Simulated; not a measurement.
The system is Pt.

```
Pt
1.0
    -1.58422    1.58422    1.58422
     1.58422   -1.58422    1.58422
     1.58422    1.58422   -1.58422
Pt
1
Direct
  0.00000 0.00000 0.00000
```

This isn't the form of Pt at room conditions, which is fcc.

Program: an electronic-structure code. Alike in all runs: task band structure; no spin polarisation; cell as given; k mesh 12 × 12 × 12; cutoff (eV) 277; smearing fermi-dirac 0.05 eV; basis error allowed 0.001 eV/atom.

Q: Order these runs on this cell by their pressure, lowest first.
A. level PBEsol; potentials or basis all-electron LAPW, inner shells corrected to Dirac's equation
B. level r2SCAN; potentials or basis all-electron LAPW, scalar-relativistic
C. level PBEsol; potentials or basis all-electron LAPW, non-relativistic

A: A (-11.1 GPa), B (-6.8 GPa), C (19.0 GPa).

Caveats: relativity is left out, which matters for the heavier elements (some runs).

Not every run made on this cell is shown here.

Wall time of the runs: PBEsol band structure (2 runs), 13 to 14 s each on one thread of Intel Xeon Platinum 8375C (Ice Lake); r2SCAN band structure, 15 s on one thread of Arm Neoverse V2. This isn't a like-for-like benchmark. The hosts were shared with other jobs. The program was a development build.
